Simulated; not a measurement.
Settings compared: YP

The input file (plane waves):

```yaml
crystal:
  lattice:
    - [0.0, 2.849894, 2.849894]
    - [2.849894, 0.0, 2.849894]
    - [2.849894, 2.849894, 0.0]
  atoms:
    - { symbol: "Y", position: [0.5, 0.5, 0.5] }
    - { symbol: P, position: [0.0, 0.0, 0.0] }
  symmetry: { tolerance: 0.0003 }
kpoints:
  mp_grid: { grid: [6, 6, 6], shift: [0, 0, 0] }
magnetization:
  spin_polarized: false
scf:
  occupations: { method: fermi_dirac }
hamiltonian:
  pseudopotentials: { kind: paw }
  xc: pbesol
basis:
  ecutwfc: 420
output:
  forces: true
  stress: true
  eigenvalues: true
  write_density: true
  write_potential: true
  elf: true
  volumetric_format: npy
relax:
  max_steps: 40
  cell: {}
```

Run with:

```bash
dft run input.yaml --threads 1 --pin off --max-ram 2560MiB --backend cpu --events-out ev --progress --plain --runs-dir out
```

Origin of the cell: a database entry, scaled a little.

The smearing width isn't typed, so it takes its default of 0.1 eV.

Output of this run (shortened):

```
SCF iter   1: F=—  HF=-4538.457831 eV  Δρ=3.70e-3  dr2=1.12e-2
SCF iter   2: F=—  HF=-4538.453961 eV  Δρ=1.83e-3  dr2=2.54e-3
SCF iter   3: F=—  HF=-4538.453387 eV  Δρ=3.18e-4  dr2=4.42e-5
SCF iter   4: F=—  HF=-4538.453382 eV  Δρ=8.20e-5  dr2=4.21e-6
SCF iter   5: F=—  HF=-4538.453382 eV  Δρ=2.80e-5  dr2=3.49e-7
SCF iter   6: F=-4538.453382 eV  HF=-4538.453382 eV  Δρ=4.53e-6  dr2=8.03e-9
relax step   1: F+E_penalty+E_count = -4538.453382 eV  Δ(F+E_penalty+E_count) = +0.000e0 eV  max|allowed force component| = 0.0 eV/Å  Δτ_max = 0.0000 Å  P = -4.217 GPa  Ω = 46.293 Å³  (6 SCF […]
relax step   2: F+E_penalty+E_count = -4538.434900 eV  Δ(F+E_penalty+E_count) = +1.848e-2 eV  max|allowed force component| = 0.0 eV/Å  Δτ_max = 0.0000 Å  P = +6.386 GPa  Ω = 41.334 Å³  energy […]
relax step   3: F+E_penalty+E_count = -4538.484832 eV  Δ(F+E_penalty+E_count) = -3.145e-2 eV  max|allowed force component| = 0.0 eV/Å  Δτ_max = 0.0000 Å  P = -0.393 GPa  Ω = 44.185 Å³  energy […]
relax step   4: F+E_penalty+E_count = -4538.485084 eV  Δ(F+E_penalty+E_count) = -2.520e-4 eV  max|allowed force component| = 0.0 eV/Å  Δτ_max = 0.0000 Å  P = +0.029 GPa  Ω = 43.979 Å³  energy […]
relax step   5: F+E_penalty+E_count = -4538.484956 eV  Δ(F+E_penalty+E_count) = +1.284e-4 eV  max|allowed force component| = 0.0 eV/Å  Δτ_max = 0.0000 Å  P = +0.024 GPa  Ω = 43.979 Å³  stress off target by 2.44e-2 GPa […]
SCF 5 converged in 4 iterations: F = -4538.484956 eV  dr2 = 1.08e-11
basis re-selected at this cell: Δ(F+E_penalty+E_count) = +1.284e-4 eV, ΔP = -0.005 GPa vs the last step (what re-selecting the basis moved, of the pressure what is left beyond the Pulay corre […]
SCF converged after 4 iterations
Free energy (F): -4538.484956 eV
Harris-Foulkes:  -4538.484956 eV  (|F-HF|=6.37e-12)
Internal energy: -4538.473091 eV  (E = F + TS)
E sigma→0 (E₀):  -4538.479023 eV
Entropy (-TS):   -0.011865 eV (-5.932 meV/atom)
Fermi energy:    9.534928 eV
--- Per-component energies (eV) ---
  E_band       = -90.219640
  E_kinetic    = 377.100502
  E_local      = -620.572707  (includes V_loc(G=0)·N_el)
  E_nonlocal   = 85.575337
  E_hartree    = 195.643331
  E_xc         = -234.624905
  E_vxc        = -261.361356  (∫ρ·V_xc dr)
  E_paw        = -3327.627440  (= ΣΔE_a)
  E_vpaw       = -62.248150  (= ΣTr[D̂ρ^β])
  E_aug_tail   = 0.000005  (compensation charges beyond the density's cutoff)
  E_ewald      = -1014.162083
  E_core_change = 0.194869  (= ΣΔE_core)
  E_smearing   = -0.011865  (= −TS)
  Σ components = -4538.484956   (vs F -4538.484956, Δ=0.00e0)
--- Forces (eV/Å), atoms counted from 1 ---
  atom   1  Y      0.000000    -0.000000     0.000000
  atom   2  P     -0.000000    -0.000000    -0.000000
  max |Σ_I F_I| component: 0.0 eV/Å
--- Stress (GPa, compression-positive) ---
        0.024441      -0.000000      -0.000000
       -0.000000       0.024441      -0.000000
       -0.000000      -0.000000       0.024441
  P = ⅓ Tr σ = 0.0244 GPa (0.244 kbar)
--- Relaxed structure (4 steps of the walk, 3 accepted, 1 SCFs on fresh bases) ---
  F+E_penalty+E_count = -4538.484956 eV   max|allowed force component| = 0.0 eV/Å   (the final SCF, on the basis selected at the relaxed cell)
  cell:  # Å, volume = 43.9789 Å³
    - [0.0, 2.801591, 2.801591]
    - [2.801591, 0.0, 2.801591]
    - [2.801591, 2.801591, 0.0]
  atoms:
    - { symbol: Y, position: [0.500000, 0.500000, 0.500000] }
    - { symbol: P, position: [0.0, 0.0, 0.0] }
```

The same input was run again with these changes:

1. `basis.ecutwfc` 420 → "350 eV"; `kpoints.mp_grid.grid` [6, 6, 6] → [2, 2, 2]; `scf.mixing.preconditioner` default → kerker_dos
2. `basis.ecutwfc` 420 → "58.8 Ry"
3. `kpoints.mp_grid.grid` [6, 6, 6] → [9, 9, 9]
4. `scf.NELM` default → 60; `scf.max_iter` default → 75

```csv
run,end,SCF iterations,volume (Å³/atom),max force component (eV/Å),moment (μB),ΔE(σ→0) (meV/atom)
base,converged,26,21.99,0.000,–,0
1,converged,34,21.88,0.000,–,485.87
2,converged,26,21.99,0.000,–,-0.41
3,converged,27,21.98,0.000,–,-3.45
4,input refused,0,–,–,–,–
```

Energies are compared only where functional, datasets, charge and starting cell are the same.

Not properties of the system: run 1 (too coarse or loose: `basis.ecutwfc` = "350 eV", `kpoints.mp_grid.grid` = [2, 2, 2]).

Caveats of the base run: the k mesh is coarse if the cell is a metal; the relaxation held the start's symmetry, so the end may be a saddle point.

Run 1: the cutoff lies below the datasets' advice.

Time of the base run: 5 s on 1 thread of Arm Neoverse V1, with other jobs on the host, peak memory 0.29 GiB, from the program's own first density.
